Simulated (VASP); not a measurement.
# HgS (F-43m) in VASP: settings compared

One crystal, HgS, is run at these levels: PBE, LDA, PBEsol; tasks: relaxation of cell and atoms.

All numbers are computed with VASP 6.6.1; they aren't measurements. Logs are shortened: lines on timing, memory, paths and dates and some standing lists are left out, and cuts for length are marked.

### 1 The structure

The structure is cubic, space group F-43m (No. 216). The conventional cell has a = 5.852 Å, b = 5.852 Å, c = 5.852 Å, α = 90.00°, β = 90.00°, γ = 90.00°. Around Hg (site symmetry -43m) lie 4 S at 2.53 Å. S (site symmetry -43m) has 4 Hg at 2.53 Å as nearest neighbours.

Measurements of this composition are mostly on another form, of space group No. 152.

### 2 Relaxation of cell and atoms, PBE

File INCAR:

```
PREC = Accurate
ENCUT = 600
EDIFF = 1E-6
ISMEAR = -1
SIGMA = 0.05
LREAL = False
LASPH = True
NELM = 60
ALGO = Normal
ISIF = 3
LWAVE = False
LCHARG = False
GGA = PE
IBRION = 2
NSW = 40
EDIFFG = -0.01
```

File KPOINTS:

```
regular mesh
0
Gamma
  8 8 8
```

File POSCAR:

```
HgS
1.0
    0.0000000000      2.9258500000      2.9258500000
    2.9258500000      0.0000000000      2.9258500000
    2.9258500000      2.9258500000      0.0000000000
Hg S
1 1
Direct
    0.0000000000      0.0000000000      0.0000000000
    0.7500000000      0.7500000000      0.7500000000
```

Potentials or basis: VASP PAW PBE potentials, release 64 (Hg, S).

The run is started by

```console
> cat potpaw_PBE.64/Hg/POTCAR potpaw_PBE.64/S/POTCAR > POTCAR
> mpirun -np 1 vasp_std > vasp.out
```

OUTCAR:

```text
PREC = Accurate
   ENCUT = 600
   EDIFF = 1E-6
   ISMEAR = -1
   LREAL = False
   LASPH = True
   NELM = 60
   ISIF = 3
   GGA = PE
   IBRION = 2
   NSW = 40
   EDIFFG = -0.01

 ion  position               nearest neighbor table
   1  0.000  0.000  0.000-   2 2.53   2 2.53   2 2.53   2 2.53
   2  0.750  0.750  0.750-   1 2.53   1 2.53   1 2.53   1 2.53

  LATTYP: Found a face centered cubic cell.
 ALAT       =     5.8517000000

  Lattice vectors:

 A1 = (   0.0000000000,   2.9258500000,   2.9258500000)
 A2 = (   2.9258500000,   0.0000000000,   2.9258500000)
 A3 = (   2.9258500000,   2.9258500000,   0.0000000000)

Analysis of symmetry for initial positions (statically):
=====================================================================
 Subroutine PRICEL returns:
 Original cell was already a primitive cell.

 Routine SETGRP: Setting up the symmetry group for a
 face centered cubic supercell.

 Subroutine GETGRP returns: Found 24 space group operations
 (whereof 24 operations were pure point group operations)
 out of a pool of 48 trial point group operations.

The static configuration has the point symmetry T_d .

Analysis of symmetry for dynamics (positions and initial velocities):
=====================================================================
 Subroutine PRICEL returns:
 Original cell was already a primitive cell.

 Routine SETGRP: Setting up the symmetry group for a
 face centered cubic supercell.

 Subroutine GETGRP returns: Found 24 space group operations
 (whereof 24 operations were pure point group operations)
 out of a pool of 48 trial point group operations.

The dynamic configuration has the point symmetry T_d .

 Subroutine INISYM returns: Found 24 space group operations
 (whereof 24 operations are pure point group operations),
 and found     1 'primitive' translations

----------------------------------------------------------------------------------------

                                     Primitive cell

  volume of cell :      50.0941

  direct lattice vectors                    reciprocal lattice vectors
     0.000000000  2.925850000  2.925850000    -0.170890510  0.170890510  0.170890510
     2.925850000  0.000000000  2.925850000     0.170890510 -0.170890510  0.170890510
     2.925850000  2.925850000  0.000000000     0.170890510  0.170890510 -0.170890510

  length of vectors
     4.137776751  4.137776751  4.137776751     0.295991047  0.295991047  0.295991047

  position of ions in fractional coordinates (direct lattice)
     0.000000000  0.000000000  0.000000000
     0.750000000  0.750000000  0.750000000

  ion indices of the primitive-cell ions
   primitive index   ion index
                 1           1
                 2           2

----------------------------------------------------------------------------------------

 KPOINTS: regular mesh

Automatic generation of k-mesh.
 Grid dimensions read from file:
 generate k-points for:    8    8    8

 Generating k-lattice:

  Cartesian coordinates                     Fractional coordinates (reciprocal lattice)
    -0.021361314  0.021361314  0.021361314     0.125000000  0.000000000  0.000000000
     0.021361314 -0.021361314  0.021361314     0.000000000  0.125000000  0.000000000
     0.021361314  0.021361314 -0.021361314     0.000000000  0.000000000  0.125000000

  Length of vectors
     0.036998881  0.036998881  0.036998881

  Shift w.r.t. Gamma in fractional coordinates (k-lattice)
     0.000000000  0.000000000  0.000000000

 Subroutine IBZKPT returns following result:
 ===========================================

 Found     29 irreducible k-points:

 Following reciprocal coordinates:
            Coordinates               Weight
  0.000000  0.000000  0.000000      1.000000
  0.125000  0.000000  0.000000      8.000000
  0.250000  0.000000  0.000000      8.000000
  0.375000  0.000000  0.000000      8.000000
  0.500000  0.000000  0.000000      4.000000
  0.125000  0.125000  0.000000      6.000000
[... 16 lines left out ...]
  0.500000  0.250000  0.125000     48.000000
 -0.375000  0.250000  0.125000     24.000000
 [... further k-points ...]
   k-points           NKPTS =     29   k-points in BZ     NKDIM =     29   number of bands    NBANDS=     13
   number of dos      NEDOS =    301   number of ions     NIONS =      2
   total plane-waves  NPLWV =  46656
   dimension x,y,z NGX =    36 NGY =   36 NGZ =   36
   dimension x,y,z NGXF=    72 NGYF=   72 NGZF=   72
   ions per type =               1   1
   NGX,Y,Z   is equivalent  to a cutoff of  14.46, 14.46, 14.46 a.u.
   NGXF,Y,Z  is equivalent  to a cutoff of  28.93, 28.93, 28.93 a.u.
 SYSTEM =  unknown system
   PREC   = accura    normal or accurate (medium, high low for compatibility)
   ISTART =      0    job   : 0-new  1-cont  2-samecut
   ICHARG =      2    charge: 1-file 2-atom 10-const
   ISPIN  =      1    spin polarized calculation?
   LNONCOLLINEAR =      F non collinear calculations
   LSORBIT =      F    spin-orbit coupling
   LASPH  =      T    aspherical Exc in radial PAW
   ENCUT  =  600.0 eV  44.10 Ry    6.64 a.u.   8.26  8.26  8.26*2*pi/ulx,y,z
   NELM   =     60;   NELMIN=  2; NELMDL= -5     # of ELM steps
   EDIFF  = 0.1E-05   stopping-criterion for ELM
   LREAL  =      F    real-space projection
   EDIFFG = -.1E-01   stopping-criterion for IOM
   NSW    =     40    number of steps for IOM
   IBRION =      2    ionic relax: 0-MD 1-quasi-New 2-CG
   NFREE  =      1    steps in history (QN), initial steepest desc. (CG)
   ISIF   =      3    stress and relaxation
   ISYM   =      2    0-nonsym 1-usesym 2-fastsym
   POTIM  = 0.5000    time-step for ionic-motion
   TEBEG  =    0.0;   TEEND  =   0.0 temperature during run
   PSTRESS=    0.0 pullay stress
   NELECT =      18.0000    total number of electrons
   NUPDOWN=      -1.0000    fix difference up-down
   EMIN   =  10.00;   EMAX   =-10.00  energy-range for DOS
   EFERMI =   0.00;   METHOD = LEGACY
   ISMEAR =    -1;   SIGMA  =   0.05  broadening in eV -4-tet -1-fermi 0-gaus
   EFERMI_NEDOS =   21; number of points for ismear=-14 and -15
   IALGO  =     38    algorithm
   IMIX   =      4    mixing-type and parameters
     AMIX     =   0.40;   BMIX     =  1.00
     AMIX_MAG =   1.60;   BMIX_MAG =  1.00
  volume/ion in A,a.u.               =      25.05       169.03
  Fermi-wavevector in a.u.,A,eV,Ry     =   1.163868  2.199391 18.430288  1.354588
  Thomas-Fermi vector in A             =   2.300412
   LORBIT       =      0    0 simple, 1 ext, 2 COOP (PROOUT), +10 PAW based schemes
   GGA     = PE    functional components
   LHFCALC =     F    Hartree Fock is set to
   AEXX    =    0.0000 exact exchange contribution
   IVDW    =     0    specifies the selected vdW correction
   LEPSILON=     F    determine dielectric tensor
   LRPA    =     F    only Hartree local field effects (RPA)
 conjugate gradient relaxation of ions
 non-spin polarized calculation
  energy-cutoff  :      600.00
  volume of cell :       50.09
 maximum number of plane-waves:      1700
 NGX is ok and might be reduce to    36
   NGX = 17   NGY = 17   NGZ = 17

--------------------------------------- Ionic step        1  -------------------------------------------

 number of electron      18.0000000 magnetization

 Free energy of the ion-electron system (eV)
  ---------------------------------------------------
  ext. energy  EPLUGINS =         0.00000000
  ---------------------------------------------------
  free energy    TOTEN  =        -4.50194822 eV

  energy without entropy =       -4.50133106  energy(sigma->0) =       -4.50163964

------------------------ aborting loop because EDIFF is reached ----------------------------------------

  FORCE on cell =-STRESS in cart. coord.  units (eV):
  Direction    XX          YY          ZZ          XY          YZ          ZX
  --------------------------------------------------------------------------------------
  -------------------------------------------------------------------------------------
  Total        1.4833557      1.4833557      1.4833557      0.0000000      0.0000000      0.0000000
  in kB       47.4427346     47.4427346     47.4427346      0.0000000      0.0000000      0.0000000
  external PRESSURE =      47.4427346 kB  Pullay stress =       0.0000000 kB
[... 57 lines left out ...]
  energy  without entropy=       -4.5469342790  energy(sigma->0) =       -4.54728391

--------------------------------------- Ionic step        3  -------------------------------------------

 number of electron      18.0000002 magnetization

 Free energy of the ion-electron system (eV)
  ---------------------------------------------------
  ext. energy  EPLUGINS =         0.00000000
  ---------------------------------------------------
  free energy    TOTEN  =        -4.55486701 eV

  energy without entropy =       -4.55419086  energy(sigma->0) =       -4.55452894

 E-fermi :   1.4589     XC(G=0):  -8.9390

 val. band max:        1.3930510593   @ k =   0.0000   0.0000   0.0000
 cond. band min:       2.1302665030   @ k =   0.1250   0.0000   0.0000
 fundamental gap:      0.7372154437
 Fermi energy:         1.4589430862

 k-point     1 :       0.0000    0.0000    0.0000
  band No.  band energies     occupation
      1     -11.3452      2.00000
      2      -5.2616      2.00000
      3      -5.2616      2.00000
      4      -5.2616      2.00000
      5      -4.4969      2.00000
      6      -4.4969      2.00000
      7       0.8499      1.99999
      8       1.3931      1.57765
      9       1.3931      1.57765
     10       1.3931      1.57764
     11       7.5235      0.00000
     12       7.5235      0.00000
     13       7.5235      0.00000
[... 353 lines left out ...]
 k-point    24 :      -0.3750    0.2500    0.1250
  band No.  band energies     occupation
      1     -10.8120      2.00000
      2      -5.0316      2.00000
      3      -4.9704      2.00000
      4      -4.5470      2.00000
      5      -4.4688      2.00000
      6      -4.0830      2.00000
      7      -3.3500      2.00000
      8      -0.6305      2.00000
      9       0.1022      2.00000
     10       4.2221      0.00000
     11       7.1216      0.00000
     12       7.9746      0.00000
     13       9.3568      0.00000

 [... further k-points ...]

------------------------ aborting loop because EDIFF is reached ----------------------------------------

  FORCE on cell =-STRESS in cart. coord.  units (eV):
  Direction    XX          YY          ZZ          XY          YZ          ZX
  --------------------------------------------------------------------------------------
  -------------------------------------------------------------------------------------
  Total        0.0134237      0.0134237      0.0134237     -0.0000000     -0.0000000     -0.0000000
  in kB        0.3983177      0.3983177      0.3983177     -0.0000000     -0.0000000     -0.0000000
  external PRESSURE =       0.3983177 kB  Pullay stress =       0.0000000 kB
[... 17 lines left out ...]
  FREE ENERGIE OF THE ION-ELECTRON SYSTEM (eV)
  ---------------------------------------------------
  free  energy   TOTEN  =        -4.5548670145 eV

  energy  without entropy=       -4.5541908641  energy(sigma->0) =       -4.55452894

 reached required accuracy - stopping structural energy minimisation
```

It took 53 s on 1 thread of Intel Xeon Platinum 8259CL at 2.50GHz (Skylake/Cascade Lake), shared host; peak memory 0.22 GiB.

What came out:

```yaml
Free_energy: -4.5549 eV
Relaxed_volume: 27.00 Å³/atom
Relaxed_cell: a = 4.243 Å, b = 4.243 Å, c = 4.243 Å, α = 60.00°, β = 60.00°, γ = 60.00°
Space_group_after_relaxing_to_0.05_Å: F-43m (No. 216)
Energy_gained_by_relaxing: 26.5 meV/atom
Ionic_steps: 3
Pressure_after_relaxing: 0.0 GPa
Band_gap_on_the_k_mesh: none (metal or under the smearing width)
```

Step by step:
| step | energy change (eV) | largest force (eV/Å) | pressure (GPa) | volume (Å³) |
| --- | --- | --- | --- | --- |
| 1 | 0.0000 | 0.0000 | 4.74 | 50.09 |
| 2 | -0.0457 | 0.0000 | -1.38 | 55.67 |
| 3 | -0.0529 | 0.0000 | 0.04 | 54.00 |

Final structure:
```
Hg S
1.0
     0.00000    2.99991    2.99991
     2.99991    0.00000    2.99991
     2.99991    2.99991    0.00000
Hg S
1 1
Direct
  0.00000 0.00000 0.00000
  0.75000 0.75000 0.75000
```

Spin-orbit coupling is left out, which matters for the levels of Hg. Zero-point motion and thermal expansion aren't in these numbers.

### 3 Relaxation of cell and atoms, LDA

File INCAR:

```
ALGO = Normal
EDIFF = 1E-6
EDIFFG = -0.005
ENCUT = 600
IBRION = 2
ISIF = 3
ISMEAR = -1
LASPH = T
LCHARG = F
LREAL = F
LWAVE = F
NELM = 100
NSW = 40
PREC = Accurate
SIGMA = 0.05
```

File KPOINTS:

```
k-points
0
Gamma
  8 8 8
```

POSCAR is that of step 2.

Potentials or basis: VASP PAW LDA potentials, release 64 (Hg, S).

The run is started by

```console
> cat potpaw_LDA.64/Hg/POTCAR potpaw_LDA.64/S/POTCAR > POTCAR
> mpirun -np 1 vasp_std > vasp.out
```

It took 37 s on 1 thread of Intel Xeon Platinum 8259CL at 2.50GHz (Skylake/Cascade Lake), shared host; peak memory 0.18 GiB.

It converged, with:

| Quantity | Value |
| --- | --- |
| Free energy | -5.9777 eV |
| Relaxed volume | 24.77 Å³/atom |
| Relaxed cell | a = 4.123 Å, b = 4.123 Å, c = 4.123 Å, α = 60.00°, β = 60.00°, γ = 60.00° |
| Space group after relaxing (to 0.05 Å) | F-43m (No. 216) |
| Energy gained by relaxing | 0.6 meV/atom |
| Ionic steps | 3 |
| Pressure after relaxing | 0.0 GPa |
| Band gap on the k mesh | none (metal or under the smearing width) |

The path:
```csv
step,energy change (eV),largest force (eV/Å),pressure (GPa),volume (Å³)
1,0.0000,0.0000,-0.51,50.09
2,-0.0012,0.0000,0.08,49.51
3,-0.0012,0.0000,0.03,49.55
```

Final structure:
```
Hg S
1.0
     0.00000    2.91516    2.91516
     2.91516    0.00000    2.91516
     2.91516    2.91516    0.00000
Hg S
1 1
Direct
  0.00000 0.00000 0.00000
  0.75000 0.75000 0.75000
```

Levels at points of the mesh, in eV from the Fermi level:
| k point | band 5 | band 6 | band 7 | band 8 | band 9 | band 10 | band 11 | band 12 | band 13 |
| --- | --- | --- | --- | --- | --- | --- | --- | --- | --- |
| (0.00, 0.00, 0.00) | -6.36 | -6.36 | -0.66 | -0.06 | -0.06 | -0.06 | 5.81 | 5.81 | 5.81 |
| (0.50, 0.00, 0.00) | -6.29 | -5.94 | -5.76 | -1.07 | -1.07 | 1.40 | 6.56 | 6.56 | 6.67 |
| (0.50, 0.50, 0.00) | -6.19 | -5.92 | -5.05 | -2.48 | -2.48 | 3.08 | 3.12 | 8.24 | 10.07 |

The run has no spin-orbit coupling, so splittings on Hg are missing. Zero-point motion and thermal expansion aren't in these numbers.

### 4 Relaxation of cell and atoms, PBEsol

File INCAR:

```
  ALGO = Normal
  EDIFF = 1E-7
  EDIFFG = -0.02
  ENCUT = 600
  GGA = PS
  IBRION = 2
  ISIF = 3
  ISMEAR = -1
  LASPH = True
  LCHARG = False
  LREAL = False
  LWAVE = False
  NELM = 80
  NSW = 60
  PREC = Accurate
  SIGMA = 0.05
```

KPOINTS is that of step 3.

POSCAR is that of step 3.

Potentials or basis: VASP PAW PBE potentials, release 64 (Hg, S).

The run is started by

```console
> cat potpaw_PBE.64/Hg/POTCAR potpaw_PBE.64/S/POTCAR > POTCAR
> mpirun -np 1 vasp_std > vasp.out
```

Wall time 62 s (1 thread of Intel Xeon Platinum 8259CL at 2.50GHz (Skylake/Cascade Lake), shared host); peak memory 0.22 GiB.

Results (log left out):

| Item | Value |
| --- | --- |
| Free energy | -5.2777 eV |
| Relaxed volume | 25.53 Å³/atom |
| Relaxed cell | a = 4.164 Å, b = 4.164 Å, c = 4.164 Å, α = 60.00°, β = 60.00°, γ = 60.00° |
| Space group after relaxing (to 0.05 Å) | F-43m (No. 216) |
| Energy gained by relaxing | 1.8 meV/atom |
| Ionic steps | 3 |
| Pressure after relaxing | 0.0 GPa |
| Band gap on the k mesh | none (metal or under the smearing width) |

The path:
| step | energy change (eV) | largest force (eV/Å) | pressure (GPa) | volume (Å³) |
| --- | --- | --- | --- | --- |
| 1 | 0.0000 | 0.0000 | 1.21 | 50.09 |
| 2 | -0.0030 | 0.0000 | -0.47 | 51.48 |
| 3 | -0.0036 | 0.0000 | 0.00 | 51.07 |

Final structure:
```
Hg S
1.0
     0.00000    2.94465    2.94465
     2.94465    0.00000    2.94465
     2.94465    2.94465    0.00000
Hg S
1 1
Cartesian
  0.0000 0.0000 0.0000
  4.4170 4.4170 4.4170
```

Levels at points of the mesh, in eV from the Fermi level:
| k point | band 6 | band 7 | band 8 | band 9 | band 10 | band 11 | band 12 | band 13 |
| --- | --- | --- | --- | --- | --- | --- | --- | --- |
| (0.00, 0.00, 0.00) | -6.18 | -0.63 | -0.06 | -0.06 | -0.06 | 5.90 | 5.90 | 5.90 |
| (0.50, 0.00, 0.00) | -5.79 | -5.52 | -1.01 | -1.01 | 1.44 | 6.63 | 6.63 | 6.71 |
| (0.50, 0.50, 0.00) | -5.77 | -4.89 | -2.35 | -2.35 | 3.07 | 3.26 | 8.30 | 10.02 |

Caveat: the PAW data sets were made with another functional, which shifts forces and pressure a little.

### 5 Summary

```csv
level,potentials or basis,gap on the mesh (eV),pressure (GPa),relaxed volume (Å³/atom)
PBE,"VASP PAW PBE potentials, release 64 (Hg, S)",none,0.0,27.00
LDA,"VASP PAW LDA potentials, release 64 (Hg, S)",none,0.0,24.77
PBEsol,"VASP PAW PBE potentials, release 64 (Hg, S)",none,0.0,25.53
```

Alike in all rows: task relaxation of cell and atoms; no spin polarisation; cell relaxed; k mesh 8 × 8 × 8; cutoff (eV) 600; smearing fermi-dirac 0.05 eV.

Caveats: the PAW data sets were made with another functional, which shifts forces and pressure a little (some runs).

Absolute energies hang on the potentials; compare differences alone.
